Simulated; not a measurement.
SrMn2P2:

```
Sr Mn P
1.0
     3.85173    0.00000    0.00000
    -1.92586    3.33569    0.00000
     0.00000    0.00000    7.12575
Sr Mn P
1 2 2
Direct
  0.00000 0.00000 0.00000
  0.33333 0.66667 0.61223
  0.66667 0.33333 0.38777
  0.33333 0.66667 0.29406
  0.66667 0.33333 0.70594
```

The cell is a database's computed one.

* Program: an electronic-structure code
* Task: relaxation of cell and atoms
* Functional: BLYP
* Potentials or basis: built-in PAW
* Cutoff: 420 eV (not typed: the program's choice for these potentials)
* k mesh: 6 × 6 × 3
* Occupations: fermi-dirac, width 0.05 eV
* Spin: collinear spin, ferromagnetic start
* Starting moments: [0.0, 4.0, 4.0, 0.0, 0.0] μB

At the start: volume 18.31 Å³/atom.

**Question.** Where does the relaxation end?

**Answer.** It ends after 5 steps and the volume is 19.34 Å³/atom (+5.6 %); space group P-3m1 (No. 164, to 0.05 Å); moment 4.63 μB per cell.

Step by step:
```tsv
step	energy change (eV)	largest force (eV/Å)	volume (Å³)
1	0.0000	0.1513	91.55
2	-0.0365	0.3665	95.48
3	-0.0603	0.0951	96.30
4	-0.0616	0.0079	96.68
5	-0.0627	0.0079	96.68
```

Final structure:
```yaml
crystal:
  lattice:
    - [3.93759, 0.00000, 0.00000]
    - [-1.96879, 3.41005, 0.00000]
    - [0.00000, 0.00000, 7.20056]
  atoms:
    - { symbol: Sr, position: [0.00000, 0.00000, 0.00000] }
    - { symbol: Mn, position: [0.33333, 0.66667, 0.61305] }
    - { symbol: Mn, position: [0.66667, 0.33333, 0.38695] }
    - { symbol: P, position: [0.33333, 0.66667, 0.29289] }
    - { symbol: P, position: [0.66667, 0.33333, 0.70711] }
```

Caveat: the plane-wave basis is chosen anew once the cell has moved, so the energies of steps on either side of that aren't comparable; only a ferromagnetic start was run, and an antiferromagnetic order may lie lower in energy; the PAW data sets come from PBE, with cores solved anew for the run's functional, which leaves a small shift of forces and pressure.

Time and hardware: the BLYP cell relaxation behind this (5 atoms in its input) took 35 s of wall time on 2 threads of Arm Neoverse V1, with a peak memory of 0.46 GiB. The command was `dft run input.yaml --threads 2 --pin off --max-ram 5632MiB --backend cpu --events-out ev --progress --plain --runs-dir out`. The host was shared, and the program was a development build.
